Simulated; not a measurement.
**HfNCl: the cell at several levels of theory**

Aim: relax HfNCl (database structure) with PBE-D3(BJ), r2SCAN+rVV10 and PBE-D4 and see how far the functionals disagree on the cell.

The runs shown are made with an electronic-structure code. PAW datasets, plane waves, zero pressure. Calculated at 0 K for a non-magnetic cell.

## (1) Starting point

It is trigonal, R-3m (No. 166); a = 3.565 Å, c = 28.569 Å in the conventional setting, 17.47 Å³ an atom. Hf has 4 N at 2.11–2.15 Å and 3 Cl at 2.74 Å; N has 4 Hf at 2.11–2.15 Å and 3 Cl at 3.05 Å; Cl has 3 Hf at 2.74 Å and 3 N at 3.05 Å.

Structure file:

Space group R-3m:H (No. 166). a = 3.565 Å, b = 3.565 Å, c = 28.569 Å, α = 90.00°, β = 90.00°, γ = 120.00°
| atom | site | symmetry | x | y | z |
| --- | --- | --- | --- | --- | --- |
| Hf | 6c | 3m | 0.0000 | 0.0000 | 0.8788 |
| N | 6c | 3m | 0.0000 | 0.0000 | 0.8034 |
| Cl | 6c | 3m | 0.6667 | 0.3333 | 0.9419 |

## (2) PBE-D3(BJ): cell and atoms

The input, input.yaml:

```yaml
crystal:
  lattice:
    - [1.7822934483, 1.0290076021, 9.5231578063]
    - [-1.7822934483, 1.0290076021, 9.5231578063]
    - [0.0, -2.0580152043, 9.5231578063]
  atoms:
    - { symbol: Hf, position: [0.87876347, 0.87876347, 0.87876347] }
    - { symbol: Hf, position: [0.12123653, 0.12123653, 0.12123653] }
    - { symbol: "N", position: [0.80344154, 0.80344154, 0.80344154] }
    - { symbol: "N", position: [0.19655846, 0.19655846, 0.19655846] }
    - { symbol: Cl, position: [0.60859855, 0.60859855, 0.60859855] }
    - { symbol: Cl, position: [0.39140145, 0.39140145, 0.39140145] }
kpoints:
  mp_grid: { grid: [8, 8, 8] }
hamiltonian:
  xc: pbe
  dispersion: d3bj
scf:
  occupations: { method: fermi_dirac, width: 0.02 }
relax:
  f_tol: 0.005
  cell: {}
```

On the command line:

```bash
> dft run input.yaml --threads 4 --pin off --max-ram 7372MiB --backend cpu --events-out ev --progress --plain --runs-dir out
```

Further steps of the session: Relaxing with r2SCAN+rVV10; Relaxing with PBE-D4.

**Question.** What will these runs give? Wanted: for each run, a; c; volume; space group; SCF geometries.

The runs gave:

```
       level  a (Å)   c (Å)  volume (Å³/atom)  space group  SCF geometries
  PBE-D3(BJ)  3.574  27.670            17.003         R-3m               8
r2SCAN+rVV10  3.565  27.677            16.925         R-3m               6
      PBE-D4  3.576  28.033            17.249         R-3m               8
```

**Reading.** The first relaxation changed the volume by -2.6 % from the start. The volume runs from r2SCAN+rVV10 (least) to PBE-D4 (most), a spread of 1.9 %, or 0.6 % in length if all axes shared it alike. A measured a is 3.58 Å (powder; “Superconductivity in Ybx(Me)yHfNCl (Me = NH3 and THF)”, 2012, arxiv:1207.2073); the misses are PBE-D3(BJ) -0.2 %, r2SCAN+rVV10 -0.4 %, PBE-D4 -0.1 %. A measured c is 27.71 Å (powder; “Superconductivity in Ybx(Me)yHfNCl (Me = NH3 and THF)”, 2012, arxiv:1207.2073); the misses are PBE-D3(BJ) -0.1 %, r2SCAN+rVV10 -0.1 %, PBE-D4 +1.2 %. The calculation is for a static lattice, without the thermal expansion and zero-point motion that a measured cell holds.

**Sources of the measured values.**

From “Superconductivity in Ybx(Me)yHfNCl (Me = NH3 and THF)”, 2012, arxiv:1207.2073, for a powder of HfNCl: lattice constant a 3.58 Å; lattice constant c 27.71 Å.

Wall time of the runs with 6 atoms in the input: PBE-D4 relaxation, 52 s; PBE-D3(BJ) relaxation, 55 s; r2SCAN+rVV10 relaxation, 2.1 min. They ran on 4 threads of Arm Neoverse N1. Each time covers all that its run computed. The hosts were shared with other jobs. The program was a development build.
